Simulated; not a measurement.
Crystal: GdPd3.

```xyz
4
Lattice="4.0800 0.0000 0.0000 0.0000 4.0800 0.0000 0.0000 0.0000 4.0800" Properties=species:S:1:pos:R:3 pbc="T T T"
Gd    0.0000    0.0000    0.0000
Pd    2.0400    2.0400    0.0000
Pd    2.0400    0.0000    2.0400
Pd    0.0000    2.0400    2.0400
```

Base run:

```yaml
Program: an electronic-structure code
Functional: PBE
Potentials_or_basis: built-in PAW
Cutoff: "420 eV (not typed: the program's choice for these potentials)"
k_mesh: 7 × 7 × 7
Occupations: fermi-dirac, width 0.05 eV
Spin: collinear spin, ferromagnetic start
Starting_moments: "[7.0, 0.0, 0.0, 0.0] μB"
```

Its results: band gap on the k mesh none (metal or under the smearing width); pressure 6.8 GPa.

**Question.** After a change of settings the same cell gave: band gap on the k mesh none (metal or under the smearing width); pressure 5.2 GPa. Which change was it?
A. occupations from fermi-dirac, width 0.05 eV to gaussian, width 0.027 eV
B. spin from collinear spin, ferromagnetic start to no spin polarisation
C. spin from collinear spin, ferromagnetic start to collinear spin, random start; moments at the start from [7.0, 0.0, 0.0, 0.0] to [2.1, 0.0, 0.0, 0.0]

**Answer.** B.

Caveats: without U or exact exchange the f levels are misplaced, which can close gaps and shift moments and volumes; spin-orbit coupling is left out, which moves the levels of the heavy elements (some runs).

Cost: 4 timed runs behind this (PBE single point; inputs of 4 atoms) took 3.7 to 7.1 s of wall time each, on 2 threads of AMD EPYC 7R13 (Zen 3) or Arm Neoverse V2. Launch command: `dft run input.yaml --threads 2 --pin off --max-ram 5632MiB --backend cpu --events-out ev --progress --plain --runs-dir out`. The hosts were shared, so the times are rough. The program was a development build.
